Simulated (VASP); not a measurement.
Wanted: the native input for a VASP 6.6.1 run.

- Task: single point
- Functional: PBE
- Potentials or basis: VASP PAW PBE potentials, release 64 (Fe, O)
- Cutoff: 520 eV
- k mesh: 7 × 7 × 7
- Occupations: gaussian, width 0.011 eV
- Spin: collinear spin, ferromagnetic start
- Starting moments: [3.0, 3.0, 3.0, 3.0, 0.0, 0.0, 0.0, 0.0, 0.0, 0.0] μB
- Further INCAR settings: ALGO = Normal; EDIFF = 1e-06

The structure of Fe2O3 (Hematite) lies in POSCAR:

```
Fe2O3
1.0
    2.5190000000      1.4543453281      4.5906666667
   -2.5190000000      1.4543453281      4.5906666667
    0.0000000000     -2.9086906562      4.5906666667
Fe O
4 6
Direct
    0.3553000000      0.3553000000      0.3553000000
    0.1447000000      0.1447000000      0.1447000000
    0.6447000000      0.6447000000      0.6447000000
    0.8553000000      0.8553000000      0.8553000000
    0.5559000000      0.2500000000      0.9441000000
    0.2500000000      0.9441000000      0.5559000000
    0.9441000000      0.5559000000      0.2500000000
    0.4441000000      0.7500000000      0.0559000000
    0.7500000000      0.0559000000      0.4441000000
    0.0559000000      0.4441000000      0.7500000000
```

These files were run (other wordings do the same):

INCAR

```
SYSTEM = Fe2O3
PREC     = Accurate       ! precision mode
ENCUT    = 520            ! plane-wave cutoff, eV
EDIFF    = 1E-6           ! SCF threshold, eV
ISMEAR   = 0              ! smearing method
SIGMA    = 0.011          ! smearing width, eV
LREAL    = .False.        ! projectors in reciprocal space
LASPH    = .True.         ! aspherical terms in the spheres
NELM     = 150            ! most SCF steps
ALGO     = Normal         ! electronic algorithm
ISIF     = 2              ! what is computed and relaxed
LWAVE    = .False.        ! write WAVECAR
LCHARG   = .False.        ! write CHGCAR
ISPIN    = 2              ! spin polarisation
MAGMOM   = 3 3 3 3 0 0 0 0 0 0 ! initial moments
LORBIT   = 11             ! projections on sites
LMAXMIX  = 4              ! l up to which the mixer works
GGA      = PE             ! functional
```

KPOINTS

```
regular mesh
0
Gamma
  7 7 7
  0 0 0
```

Potentials or basis: VASP PAW PBE potentials, release 64 (Fe, O).

The run is started by

```bash
$ cat potpaw_PBE.64/Fe/POTCAR potpaw_PBE.64/O/POTCAR > POTCAR
$ mpirun -np 1 vasp_std > vasp.out
```

It gave:

- Pressure: -4.5 GPa
- Largest force: 0.903 eV/Å
- Band gap on the k mesh: none (metal or under the smearing width)
- Net moment: 13.70 μB per cell
- Site moments: Fe +3.11; O +0.15 μB
- Valence electrons inside the program's atomic spheres: Fe 6.88; O 4.97

Caveat: semilocal functionals often make such compounds metallic where correlation or magnetic order opens a gap, which also shifts bond lengths; only a ferromagnetic start was run, and an antiferromagnetic order may lie lower in energy.

Wall time 11 min on 1 thread of Intel(R) Xeon(R) Platinum 8488C (Sapphire Rapids), with other jobs on the host, peak memory 0.47 GiB.
